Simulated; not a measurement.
The system is BaTiO3.

```
CELL_PARAMETERS angstrom
3.99980 0.00000 0.00000
0.00000 3.99980 0.00000
0.00000 0.00000 4.01800
ATOMIC_POSITIONS crystal
Ba 0.00000 0.00000 0.00000
Ti 0.50000 0.50000 0.49000
O 0.00000 0.50000 0.51700
O 0.50000 0.00000 0.51700
O 0.50000 0.50000 0.01900
```

Program: an electronic-structure code. Alike in all runs: no spin polarisation; cell as given; k mesh 7 × 7 × 7; cutoff (eV) 400; smearing fermi-dirac 0.05 eV; basis error allowed 0.002 eV/atom.

Order these runs on this cell by their pressure, lowest first.
A. level r2SCAN; potentials or basis all-electron LAPW, scalar-relativistic
B. level BLYP; potentials or basis all-electron LAPW, scalar-relativistic
C. level PBEsol+U; potentials or basis all-electron LAPW, scalar-relativistic; U Ti d U = 4 eV
D. level LDA; potentials or basis all-electron LAPW, scalar-relativistic
E. level PBE; potentials or basis all-electron LAPW, point nuclei

D (-8.5 GPa), C (-2.5 GPa), A (-0.8 GPa), E (2.4 GPa), B (8.1 GPa).

Caveats: U is the effective U less J, on atomic orbitals that reach past the spheres (some runs).

Timing: 5 timed runs behind this (inputs of 5 atoms) took 16 to 32 s of wall time each (median 20 s), on 4 threads of Intel Xeon 6975P-C (Granite Rapids) or Intel Xeon Platinum 8259CL (Skylake/Cascade Lake). The hosts were shared with other jobs. The program was a development build.
